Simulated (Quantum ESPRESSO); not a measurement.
# ZnCdSe2 under changes of volume

One of the cells (25.676 Å³/atom); the others are scaled copies at fixed shape and fractional positions:

```
Cd Se Zn
1.0
     4.15045    0.00000    0.00000
     0.00000    4.15045    0.00000
     0.00000    0.00000    5.96197
Cd Se Zn
1 2 1
Direct
  0.00000 0.00000 0.00000
  0.50000 0.00000 0.27392
  0.00000 0.50000 0.72608
  0.50000 0.50000 0.50000
```

The cell comes from a database or a generator and needn't be the stable form of this composition.

```yaml
Program: Quantum ESPRESSO 7.5
Functional: PBE
Potentials_or_basis: SSSP 1.3 efficiency PBE
Cutoff: 816 eV
Density_cutoff: 6531 eV
k_mesh: 7 × 7 × 5
Occupations: fermi-dirac, width 0.05 eV
Spin: no spin polarisation
```

| volume (Å³/atom) | energy over the lowest point (meV/atom) | pressure (GPa) | gap on the mesh (eV) | largest force (eV/Å) |
| --- | --- | --- | --- | --- |
| 24.135 | 40.53 | 5.9 | 0.95 | 0.004 |
| 24.649 | 23.99 | 4.4 | 0.88 | 0.011 |
| 25.162 | 12.13 | 3.0 | 0.83 | 0.024 |
| 25.676 | 4.46 | 1.7 | 0.77 | 0.036 |
| 26.189 | 0.55 | 0.6 | 0.71 | 0.047 |
| 26.703 | 0.00 | -0.4 | 0.66 | 0.056 |
| 27.216 | ? | ? | ? | ? |

Problem. What does the run at 27.216 Å³/atom give?

Solution. Energy over the lowest point 2.47 meV/atom; pressure -1.3 GPa; gap on the mesh 0.61 eV; largest force 0.065 eV/Å.

Worked out: A Birch-Murnaghan fit of order 3 (a polynomial in V^(-2/3)) to the other rows has its minimum at 26.53 Å³/atom with B0 = V·E''(V) = 50 GPa and B' = 4.6 at fixed shape and positions, which overstates the stiffness. It gives 2.48 meV/atom at 27.216 Å³/atom, against the run's 2.47, and -dE/dV = -1.2 GPa, against -1.3. A straight line through the other rows of the gap, of slope -2.86 eV per unit of ln V (its deformation potential), extrapolates to 0.60 eV, against the run's 0.61.

Energies are extrapolated to zero smearing.

Spin-orbit coupling on Cd, Se is left out.

Run times: 7 timed runs behind this (PBE single point; inputs of 4 atoms) needed 3.2 to 3.4 min of wall time each (median 3.3 min), on 2 threads of Arm Neoverse V1. Launch command: `OMP_NUM_THREADS=2 pw.x -in pw.in > pw.out`. The hosts were shared with other jobs, which can slow a run.
